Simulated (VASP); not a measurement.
# MnPd (P1) in VASP: convergence with ENCUT

Aim: find how far ENCUT must go before the results for MnPd settle, at PBE. This setting moves, with any that are tied to it; all else stays.

Everything below comes from runs of VASP 6.6.1. Logs are shortened: lines on timing, memory, paths and dates and some standing lists are left out, and cuts for length are marked.

## 1. The cell of the first run

The typed cell holds 2 atoms: a = 2.877 Å, b = 2.877 Å, c = 3.585 Å, α = 90.00°, β = 90.00°, γ = 90.00°.

The cell isn't the ideal one: atoms moved at random, drawn with an rms of 0.02 Å.

## 2. With ENCUT 200 eV

INCAR

```
PREC     = Accurate       # precision mode
ENCUT    = 200            # plane-wave cutoff, eV
EDIFF    = 1E-6           # SCF threshold, eV
ISMEAR   = 1              # smearing method
SIGMA    = 0.1            # smearing width, eV
LREAL    = F              # projectors in reciprocal space
LASPH    = T              # aspherical terms in the spheres
NELM     = 150            # most SCF steps
ALGO     = Normal         # electronic algorithm
ISIF     = 2              # what is computed and relaxed
LWAVE    = F              # write WAVECAR
LCHARG   = F              # write CHGCAR
ISPIN    = 2              # spin polarisation
MAGMOM   = 0 4            # initial moments
LORBIT   = 11             # projections on sites
LMAXMIX  = 4              # l up to which the mixer works
GGA      = PE             # functional
NBANDS   = 22             # bands
```

KPOINTS

```
regular mesh
0
Gamma
  7 7 6
```

POSCAR

```
MnPd
1.0
    2.8770000000      0.0000000000      0.0000000000
    0.0000000000      2.8770000000      0.0000000000
    0.0000000000      0.0000000000      3.5850000000
Pd Mn
1 1
Direct
    0.5050680000      0.5111980000      0.4982380000
   -0.0013770000     -0.0017690000      0.0006060000
```

Potentials or basis: VASP PAW PBE potentials, release 64 (Pd, Mn_pv).

Run with:

```sh
> cat potpaw_PBE.64/Pd/POTCAR potpaw_PBE.64/Mn_pv/POTCAR > POTCAR
> mpirun -np 1 vasp_std > vasp.out
```

OUTCAR:

```text
PREC = Accurate
   ENCUT = 200
   EDIFF = 1E-6
   ISMEAR = 1
   LREAL = F
   LASPH = T
   NELM = 150
   ISIF = 2
   ISPIN = 2
   LORBIT = 11
   GGA = PE

 Found    148 irreducible k-points:

 Following reciprocal coordinates:
            Coordinates               Weight
  0.000000  0.000000  0.000000      1.000000
  0.142857  0.000000  0.000000      2.000000
  0.000000  0.142857  0.000000      2.000000
  0.285714  0.000000  0.000000      2.000000
  0.000000  0.285714  0.000000      2.000000
  0.428571  0.000000  0.000000      2.000000
   k-points           NKPTS =    148   k-points in BZ     NKDIM =    148   number of bands    NBANDS=     22
   number of dos      NEDOS =    301   number of ions     NIONS =      2
   total plane-waves  NPLWV =   3528
   dimension x,y,z NGX =    14 NGY =   14 NGZ =   18
   dimension x,y,z NGXF=    28 NGYF=   28 NGZF=   36
   ions per type =               1   1
   NGX,Y,Z   is equivalent  to a cutoff of   8.09,  8.09,  8.35 a.u.
   NGXF,Y,Z  is equivalent  to a cutoff of  16.18, 16.18, 16.69 a.u.
 SYSTEM =  unknown system
   PREC   = accura    normal or accurate (medium, high low for compatibility)
   ISTART =      0    job   : 0-new  1-cont  2-samecut
   ICHARG =      2    charge: 1-file 2-atom 10-const
   ISPIN  =      2    spin polarized calculation?
   LNONCOLLINEAR =      F non collinear calculations
   LSORBIT =      F    spin-orbit coupling
   LASPH  =      T    aspherical Exc in radial PAW
   ENCUT  =  200.0 eV  14.70 Ry    3.83 a.u.   3.32  3.32  4.13*2*pi/ulx,y,z
   NELM   =    150;   NELMIN=  2; NELMDL= -5     # of ELM steps
   EDIFF  = 0.1E-05   stopping-criterion for ELM
   LREAL  =      F    real-space projection
   EDIFFG = 0.1E-04   stopping-criterion for IOM
   NSW    =      0    number of steps for IOM
[... 61 lines left out ...]
      5       3.4201      1.00000
      6       3.5464      1.00000
[... 139 lines left out ...]
     21      26.1227      0.00000
     22      27.6853      0.00000

 [... further k-points ...]

 spin component 2

 k-point     1 :       0.0000    0.0000    0.0000
  band No.  band energies     occupation
      1     -37.3050      1.00000
      2     -37.3049      1.00000
      3     -37.1937      1.00000
      4       1.4620      1.00000
      5       4.2024      1.00000
      6       4.2725      1.00000
[... 139 lines left out ...]
     21      26.5994      0.00000
     22      28.1702      0.00000

 [... further k-points ...]

------------------------ aborting loop because EDIFF is reached ----------------------------------------

  FORCE on cell =-STRESS in cart. coord.  units (eV):
  Direction    XX          YY          ZZ          XY          YZ          ZX
  --------------------------------------------------------------------------------------
  -------------------------------------------------------------------------------------
  Total      -21.4799758    -21.4862161    -22.3863690      0.0077916     -0.0059750     -0.0028945
  in kB    -1159.7796539  -1160.1165901  -1208.7190228      0.4206964     -0.3226098     -0.1562866
  external PRESSURE =   -1176.2050889 kB  Pullay stress =       0.0000000 kB

 VOLUME and BASIS-vectors are now :
 -----------------------------------------------------------------------------
  energy-cutoff  :      200.00
  volume of cell :       29.67
      direct lattice vectors                 reciprocal lattice vectors
     2.877000000  0.000000000  0.000000000     0.347584289  0.000000000  0.000000000
     0.000000000  2.877000000  0.000000000     0.000000000  0.347584289  0.000000000
     0.000000000  0.000000000  3.585000000     0.000000000  0.000000000  0.278940028

 POSITION                                       TOTAL-FORCE (eV/Angst)
 -----------------------------------------------------------------------------------
      1.45308      1.47072      1.78618        -0.058506     -0.117089      0.040030
      2.87304      2.87191      0.00217         0.058506      0.117089     -0.040030
 -----------------------------------------------------------------------------------
    total drift:                                0.002868      0.003306     -0.000688

  FREE ENERGIE OF THE ION-ELECTRON SYSTEM (eV)
  ---------------------------------------------------
  free  energy   TOTEN  =       -13.3210886841 eV

  energy  without entropy=      -13.3204946085  energy(sigma->0) =      -13.32089066

 total charge

# of ion       s       p       d       tot
------------------------------------------
    1        0.519   0.480   8.727   9.726
    2        0.313   6.284   5.059  11.655
--------------------------------------------------
tot          0.832   6.763  13.786  21.381

 magnetization (x)

# of ion       s       p       d       tot
------------------------------------------
    1       -0.040  -0.023   0.365   0.302
    2        0.023   0.019   3.930   3.972
--------------------------------------------------
tot         -0.017  -0.004   4.295   4.275
```

OSZICAR:

```text
N       E                     dE             d eps       ncg     rms          rms(c)
DAV:   1     0.855376640822E+02    0.85538E+02   -0.74839E+03 15180   0.584E+02
DAV:   2    -0.132154350443E+02   -0.98753E+02   -0.94917E+02 14272   0.191E+02
DAV:   3    -0.151404110768E+02   -0.19250E+01   -0.19199E+01 14902   0.289E+01
DAV:   4    -0.151515438324E+02   -0.11133E-01   -0.11132E-01 14926   0.220E+00
DAV:   5    -0.151516734935E+02   -0.12966E-03   -0.12966E-03 15602   0.243E-01    0.150E+01
DAV:   6    -0.152765330196E+02   -0.12486E+00   -0.29792E+01 14116   0.386E+01    0.195E+01
DAV:   7    -0.133497840797E+02    0.19267E+01   -0.21521E+01 13828   0.354E+01    0.795E+00
DAV:   8    -0.133642616691E+02   -0.14478E-01   -0.68474E-01 14044   0.653E+00    0.286E+00
DAV:   9    -0.133333603334E+02    0.30901E-01   -0.10131E-01 14116   0.297E+00    0.168E+00
DAV:  10    -0.133182352036E+02    0.15125E-01   -0.64088E-02 14622   0.244E+00    0.773E-01
DAV:  11    -0.133212133297E+02   -0.29781E-02   -0.48463E-03 14362   0.503E-01    0.334E-01
DAV:  12    -0.133210981355E+02    0.11519E-03   -0.16081E-03 14194   0.448E-01    0.610E-02
DAV:  13    -0.133210839391E+02    0.14196E-04   -0.19184E-04 14518   0.117E-01    0.336E-02
DAV:  14    -0.133210888986E+02   -0.49596E-05   -0.18903E-05 14602   0.437E-02    0.819E-03
DAV:  15    -0.133210886841E+02    0.21450E-06   -0.11536E-06  9200   0.836E-03
   1 F= -.13321089E+02 E0= -.13320891E+02  d E =-.594076E-03  mag=     4.3708
```

stdout:

```text
POSCAR found type information on POSCAR PdMn
 POSCAR found :  2 types and       2 ions
 scaLAPACK will be used
 LDA part: xc-table for (Slater+PW92), standard interpolation
 POSCAR, INCAR and KPOINTS ok, starting setup
 FFT: planning ... GRIDC
 FFT: planning ... GRID_SOFT
 FFT: planning ... GRID
 WAVECAR not read
 entering main loop
```

Wall time 58 s (1 thread of Intel Xeon Platinum 8559C (Emerald Rapids), shared host); peak memory 0.14 GiB.

Results:

| Item | Value |
| --- | --- |
| Free energy | -13.3211 eV |
| Largest force | 0.137 eV/Å |
| Band gap on the k mesh | none (metal or under the smearing width) |
| Net moment | 4.37 μB per cell |
| Site moments | Pd +0.30; Mn +3.97 μB |
| Valence electrons inside the program's atomic spheres | Pd 9.73; Mn 11.65 |

## 3. With ENCUT 250 eV

Edit INCAR of step 2 so:

```diff
@@ -1,3 +1,3 @@
 PREC     = Accurate       # precision mode
-ENCUT    = 200            # plane-wave cutoff, eV
+ENCUT    = 250            # plane-wave cutoff, eV
 EDIFF    = 1E-6           # SCF threshold, eV
```

KPOINTS is that of step 2.

POSCAR is that of step 2.

Potentials or basis: VASP PAW PBE potentials, release 64 (Pd, Mn_pv).

Run with:

```sh
> cat potpaw_PBE.64/Pd/POTCAR potpaw_PBE.64/Mn_pv/POTCAR > POTCAR
> mpirun -np 1 vasp_std > vasp.out
```

Wall time 38 s (1 thread of Intel Xeon Platinum 8559C (Emerald Rapids), shared host); peak memory 0.15 GiB.

What came out:

- Free energy: -14.4675 eV
- Largest force: 0.171 eV/Å
- Band gap on the k mesh: none (metal or under the smearing width)
- Net moment: 4.39 μB per cell
- Site moments: Pd +0.31; Mn +3.92 μB
- Valence electrons inside the program's atomic spheres: Pd 9.54; Mn 11.50

## 4. With ENCUT 300 eV

Edit INCAR of step 3 so:

```diff
@@ -1,3 +1,3 @@
 PREC     = Accurate       # precision mode
-ENCUT    = 250            # plane-wave cutoff, eV
+ENCUT    = 300            # plane-wave cutoff, eV
 EDIFF    = 1E-6           # SCF threshold, eV
```

KPOINTS is that of step 3.

POSCAR is that of step 3.

Run with:

```sh
> cat potpaw_PBE.64/Pd/POTCAR potpaw_PBE.64/Mn_pv/POTCAR > POTCAR
> mpirun -np 1 vasp_std > vasp.out
```

Wall time 42 s (1 thread of Intel Xeon Platinum 8559C (Emerald Rapids), shared host); peak memory 0.17 GiB.

Results:

```
Free energy                                           : -14.5555 eV
Largest force                                         : 0.174 eV/Å
Band gap on the k mesh                                : none (metal or under the smearing width)
Net moment                                            : 4.39 μB per cell
Site moments                                          : Pd +0.31; Mn +3.91 μB
Valence electrons inside the program's atomic spheres : Pd 9.53; Mn 11.47
```

## 5. With ENCUT 350 eV

Edit INCAR of step 4 so:

```diff
@@ -1,3 +1,3 @@
 PREC     = Accurate       # precision mode
-ENCUT    = 300            # plane-wave cutoff, eV
+ENCUT    = 350            # plane-wave cutoff, eV
 EDIFF    = 1E-6           # SCF threshold, eV
```

KPOINTS is that of step 4.

POSCAR is that of step 4.

Run with:

```sh
> cat potpaw_PBE.64/Pd/POTCAR potpaw_PBE.64/Mn_pv/POTCAR > POTCAR
> mpirun -np 1 vasp_std > vasp.out
```

Run time: 88 s. Hardware: 1 thread of Intel Xeon Platinum 8559C (Emerald Rapids), shared host; peak memory 0.19 GiB.

What came out:

```yaml
Free_energy: -14.5467 eV
Pressure: 2.5 GPa
Largest_force: 0.174 eV/Å
Band_gap_on_the_k_mesh: none (metal or under the smearing width)
Net_moment: 4.39 μB per cell
Site_moments: Pd +0.31; Mn +3.91 μB
Valence_electrons_inside_the_program's_atomic_spheres: Pd 9.54; Mn 11.47
```

## 6. With ENCUT 400 eV

Edit INCAR of step 5 so:

```diff
@@ -1,3 +1,3 @@
 PREC     = Accurate       # precision mode
-ENCUT    = 350            # plane-wave cutoff, eV
+ENCUT    = 400            # plane-wave cutoff, eV
 EDIFF    = 1E-6           # SCF threshold, eV
```

KPOINTS is that of step 5.

POSCAR is that of step 5.

Potentials or basis: VASP PAW PBE potentials, release 64 (Pd, Mn_pv).

Run with:

```sh
> cat potpaw_PBE.64/Pd/POTCAR potpaw_PBE.64/Mn_pv/POTCAR > POTCAR
> mpirun -np 1 vasp_std > vasp.out
```

It took 74 s on 1 thread of Intel Xeon Platinum 8559C (Emerald Rapids), shared host; peak memory 0.21 GiB.

What came out:

- Free energy: -14.5420 eV
- Pressure: 2.4 GPa
- Largest force: 0.175 eV/Å
- Band gap on the k mesh: none (metal or under the smearing width)
- Net moment: 4.39 μB per cell
- Site moments: Pd +0.31; Mn +3.91 μB
- Valence electrons inside the program's atomic spheres: Pd 9.54; Mn 11.47

## 7. With ENCUT 450 eV

Edit INCAR of step 6 so:

```diff
@@ -1,3 +1,3 @@
 PREC     = Accurate       # precision mode
-ENCUT    = 400            # plane-wave cutoff, eV
+ENCUT    = 450            # plane-wave cutoff, eV
 EDIFF    = 1E-6           # SCF threshold, eV
```

KPOINTS is that of step 6.

POSCAR is that of step 6.

Run with:

```sh
> cat potpaw_PBE.64/Pd/POTCAR potpaw_PBE.64/Mn_pv/POTCAR > POTCAR
> mpirun -np 1 vasp_std > vasp.out
```

Wall time 86 s (1 thread of Intel Xeon Platinum 8559C (Emerald Rapids), shared host); peak memory 0.23 GiB.

What came out:

```
Free energy                                           : -14.5421 eV
Pressure                                              : 2.9 GPa
Largest force                                         : 0.176 eV/Å
Band gap on the k mesh                                : none (metal or under the smearing width)
Net moment                                            : 4.39 μB per cell
Site moments                                          : Pd +0.31; Mn +3.91 μB
Valence electrons inside the program's atomic spheres : Pd 9.54; Mn 11.47
```

## 8. With ENCUT 500 eV

Edit INCAR of step 7 so:

```diff
@@ -1,3 +1,3 @@
 PREC     = Accurate       # precision mode
-ENCUT    = 450            # plane-wave cutoff, eV
+ENCUT    = 500            # plane-wave cutoff, eV
 EDIFF    = 1E-6           # SCF threshold, eV
```

KPOINTS is that of step 7.

POSCAR is that of step 7.

Run with:

```sh
> cat potpaw_PBE.64/Pd/POTCAR potpaw_PBE.64/Mn_pv/POTCAR > POTCAR
> mpirun -np 1 vasp_std > vasp.out
```

It took 2.3 min on 1 thread of Intel Xeon Platinum 8559C (Emerald Rapids), shared host; peak memory 0.26 GiB.

Results:

```
Free energy                                           : -14.5429 eV
Pressure                                              : 3.2 GPa
Largest force                                         : 0.175 eV/Å
Band gap on the k mesh                                : none (metal or under the smearing width)
Net moment                                            : 4.39 μB per cell
Site moments                                          : Pd +0.31; Mn +3.91 μB
Valence electrons inside the program's atomic spheres : Pd 9.54; Mn 11.47
```

## 9. With ENCUT 600 eV

Edit INCAR of step 8 so:

```diff
@@ -1,3 +1,3 @@
 PREC     = Accurate       # precision mode
-ENCUT    = 500            # plane-wave cutoff, eV
+ENCUT    = 600            # plane-wave cutoff, eV
 EDIFF    = 1E-6           # SCF threshold, eV
```

KPOINTS is that of step 8.

POSCAR is that of step 8.

Potentials or basis: VASP PAW PBE potentials, release 64 (Pd, Mn_pv).

Run with:

```sh
> cat potpaw_PBE.64/Pd/POTCAR potpaw_PBE.64/Mn_pv/POTCAR > POTCAR
> mpirun -np 1 vasp_std > vasp.out
```

Wall time 2.6 min (1 thread of Intel Xeon Platinum 8559C (Emerald Rapids), shared host); peak memory 0.29 GiB.

Results:

| Quantity | Value |
| --- | --- |
| Free energy | -14.5428 eV |
| Pressure | 3.2 GPa |
| Largest force | 0.175 eV/Å |
| Band gap on the k mesh | none (metal or under the smearing width) |
| Net moment | 4.39 μB per cell |
| Site moments | Pd +0.31; Mn +3.91 μB |
| Valence electrons inside the program's atomic spheres | Pd 9.54; Mn 11.47 |

## 10. With ENCUT 800 eV

Edit INCAR of step 9 so:

```diff
@@ -1,3 +1,3 @@
 PREC     = Accurate       # precision mode
-ENCUT    = 600            # plane-wave cutoff, eV
+ENCUT    = 800            # plane-wave cutoff, eV
 EDIFF    = 1E-6           # SCF threshold, eV
```

KPOINTS is that of step 9.

POSCAR is that of step 9.

Run with:

```sh
> cat potpaw_PBE.64/Pd/POTCAR potpaw_PBE.64/Mn_pv/POTCAR > POTCAR
> mpirun -np 1 vasp_std > vasp.out
```

Wall time 5.3 min (1 thread of Intel Xeon Platinum 8559C (Emerald Rapids), shared host); peak memory 0.4 GiB.

Results (log left out):

```
Free energy                                           : -14.5430 eV
Pressure                                              : 3.3 GPa
Largest force                                         : 0.175 eV/Å
Band gap on the k mesh                                : none (metal or under the smearing width)
Net moment                                            : 4.39 μB per cell
Site moments                                          : Pd +0.31; Mn +3.91 μB
Valence electrons inside the program's atomic spheres : Pd 9.54; Mn 11.47
```

## 11. The series at a glance

```
 ENCUT  energy less the tightest run, at zero smearing (meV/atom)  largest force (eV/Å)  largest site moment (μB)  SCF cycles  CPU time (s)  peak memory (GiB)
200 eV                                                     610.96                 0.137                      3.97          15            52               0.14
250 eV                                                      37.76                 0.171                      3.92          15            32               0.15
300 eV                                                      -6.21                 0.174                      3.91          15            35               0.17
350 eV                                                      -1.82                 0.174                      3.91          15            81               0.19
400 eV                                                       0.51                 0.175                      3.91          15            67               0.21
450 eV                                                       0.49                 0.176                      3.91          15            79               0.23
500 eV                                                       0.09                 0.175                      3.91          15           130               0.26
600 eV                                                       0.10                 0.175                      3.91          15           150               0.29
800 eV                                                       0.00                 0.175                      3.91          15           310                0.4
```

Against the tightest run, the energy stays within 1 meV/atom from 400 eV on; the largest force stays within 0.005 eV/Å from 250 eV on; the largest site moment stays within 0.02 μB from 250 eV on. The tightest run that finished is the yardstick and may itself not be fully converged.
